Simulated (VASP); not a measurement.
Here is a VASP 6.6.1 calculation.

File INCAR:

```
SYSTEM = SrMn2P2
PREC     = Accurate       ! precision mode
ENCUT    = 520            ! plane-wave cutoff, eV
EDIFF    = 1E-6           ! SCF threshold, eV
ISMEAR   = -1             ! smearing method
SIGMA    = 0.05           ! smearing width, eV
LREAL    = .FALSE.        ! projectors in reciprocal space
LASPH    = .TRUE.         ! aspherical terms in the spheres
NELM     = 120            ! most SCF steps
ALGO     = Fast           ! electronic algorithm
ISIF     = 2              ! what is computed and relaxed
LWAVE    = .FALSE.        ! write WAVECAR
LCHARG   = .FALSE.        ! write CHGCAR
ISPIN    = 2              ! spin polarisation
MAGMOM   = 0 4 4 0 0      ! initial moments
LORBIT   = 11             ! projections on sites
LMAXMIX  = 4              ! l up to which the mixer works
GGA      = PE             ! functional
```

Contents of KPOINTS:

```
regular mesh
0
G
  6 6 3
  0 0 0
```

The input POSCAR:

```
SrMn2P2
1.0
    3.8517263772      0.0000000000      0.0000000000
   -1.9258631886      3.3356928911      0.0000000000
    0.0000000000      0.0000000000      7.1257470000
Sr Mn P
1 2 2
Direct
    0.0000000000      0.0000000000      0.0000000000
    0.3333333333      0.6666666667      0.6122260000
    0.6666666667      0.3333333333      0.3877740000
    0.3333333333      0.6666666667      0.2940590000
    0.6666666667      0.3333333333      0.7059410000
```

Potentials or basis: VASP PAW PBE potentials, release 64 (Sr_sv, Mn_pv, P).

Command:

```console
$ cat potpaw_PBE.64/Sr_sv/POTCAR potpaw_PBE.64/Mn_pv/POTCAR potpaw_PBE.64/P/POTCAR > POTCAR
$ mpirun -np 1 vasp_std > vasp.out
```

(1) Estimate the pressure.

(2) Predict the site moments.

Answers

(1) -0.2 GPa.

(2) Sr +0.00; Mn +2.12; P -0.10 μB.

Caveat: only a ferromagnetic start was run, and an antiferromagnetic order may lie lower in energy.

The gap isn't set beside the measured one, since this odd mesh misses points on the zone boundary.

Cost: the PBE single point behind this (5 atoms in its input) took 93 s of wall time on one MPI rank of AMD EPYC 9R45 (Zen 5). The host was shared with other jobs.
